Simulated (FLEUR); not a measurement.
Crystal: HfOs.

```
Os Hf
1.0
     3.23900    0.00000    0.00000
     0.00000    3.23900    0.00000
     0.00000    0.00000    3.23900
Os Hf
1 1
Direct
  0.50000 0.50000 0.50000
  0.00000 0.00000 0.00000
```

| Item | Value |
| --- | --- |
| Program | FLEUR MaX-R8.1 (later development tree) |
| Task | single point |
| Functional | PBE |
| Potentials or basis | all-electron |
| Basis | FLAPW |
| Kmax | 4.12 1/bohr |
| k mesh | 8 × 8 × 8 |
| Occupations | fermi-dirac, width 0.05 eV |
| Spin | no spin polarisation |
| Gmax | 12.8 1/bohr |
| Muffin-tin radii | Os 2.38, Hf 2.38 bohr |
| lmax | Os 10, Hf 10 |
| Local orbitals a species | Os 6, Hf 4 |
| Max iterations | 60 |
| Mixing factor | 0.05 |
| Mixer | Anderson |
| Mixer history | 15 |
| Density convergence | 1e-05 me/bohr^3 |

On this cell: largest force zero by symmetry; band gap on the k mesh none (metal or under the smearing width).

The same run follows on a disturbed copy (atoms moved at random, drawn with an rms of 0.05 Å):

```xyz
2
Lattice="3.2390 0.0000 0.0000 0.0000 3.2390 0.0000 0.0000 0.0000 3.2390" Properties=species:S:1:pos:R:3 pbc="T T T"
Os    1.6268    1.5929    1.5959
Hf   -0.0164   -0.0217   -0.0294
```

Task: What changes?

Result: The energy (extrapolated to zero smearing) moves by +1.3 meV/atom; largest force 0.213 eV/Å; band gap on the k mesh none (metal or under the smearing width).

Forces on the atoms (eV/Å):
```
Os  -0.203  0.042 -0.050
Hf   0.203 -0.042  0.050
```

Run times: of two timed runs behind this (PBE single point; inputs of 2 atoms), the shorter took 64 s of wall time and the longer 20 min, on one thread of Arm Neoverse V2. Launch command: `inpgen -f crystal.txt -profile fastHighL; fleur_MPI`. The hosts were shared, so the times are rough.
